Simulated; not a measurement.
# BaO: the effect of functional

The system is BaO.

```
CELL_PARAMETERS angstrom
0.00000 2.80394 2.80394
2.80394 0.00000 2.80394
2.80394 2.80394 0.00000
ATOMIC_POSITIONS crystal
Ba 0.00000 0.00000 0.00000
O 0.50000 0.50000 0.50000
```

The cell isn't the ideal one: volume scaled by 1.06.

Alike in all runs:

* Program: an electronic-structure code
* Task: single point
* Potentials or basis: all-electron LAPW, scalar-relativistic
* Basis error allowed: 0.001 eV/atom
* k mesh: 8 × 8 × 8
* Occupations: fermi-dirac, width 0.05 eV
* Spin: no spin polarisation

| functional | cutoff | gap on the mesh (eV) | pressure (GPa) |
| --- | --- | --- | --- |
| LDA | 189 eV (chosen from the basis error) | 2.03 | -6.5 |
| PBEsol | 189 eV (chosen from the basis error) | 2.06 | -4.3 |
| r2SCAN | 190 eV (chosen from the basis error) | ? | ? |

Problem. What does the run with functional r2SCAN give?

Solution. gap on the mesh 2.48 eV; pressure -2.4 GPa.

Caveats: spin-orbit coupling is left out, which moves the levels of the heavy elements.

A k mesh can miss the band edges.

Wall-clock times with 2 atoms in the input: LDA single point, 3.6 s; PBEsol single point, 3.6 s; r2SCAN single point, 4.6 s. They ran on one thread of Intel Xeon 6975P-C (Granite Rapids). This isn't a like-for-like benchmark. The hosts were shared with other jobs. The program was a development build.
